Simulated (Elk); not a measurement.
# Li2S: equation of state with PBE

Crystal: Li2S.

```xyz
3
Lattice="0.0000 2.8445 2.8445 2.8445 0.0000 2.8445 2.8445 2.8445 0.0000" Properties=species:S:1:pos:R:3 pbc="T T T"
S     0.0000    0.0000    0.0000
Li    4.2668    4.2668    4.2668
Li    1.4223    1.4223    1.4223
```

| Property | Result |
| --- | --- |
| Program | Elk 11.2.3 (patched build) |
| Task | equation of state |
| Functional | PBE |
| Potentials or basis | APW+lo converged |
| rgkmax | 10 |
| k mesh | 8 × 8 × 8 |
| Occupations | fermi-dirac, width 0.05 eV |
| Spin | no spin polarisation |

| Quantity | Value |
| --- | --- |
| Equilibrium volume | 15.48 Å³/atom |
| Bulk modulus | 41 GPa |
| Pressure derivative of the bulk modulus | 3.9 |

Energy against volume, from the lowest point:
```
volume (Å³/atom)  energy (meV/atom)
          14.423              10.06
          14.730               4.81
          15.037               1.52
          15.344               0.00
          15.650               0.09
          15.957               1.64
          16.264               4.53
```

All runs of the series together: 6.4 min on 4 threads of Arm Neoverse V2, with other jobs on the host.

PBE usually gives volumes a little too large and moduli too small. Zero-point motion and thermal expansion aren't in these numbers.
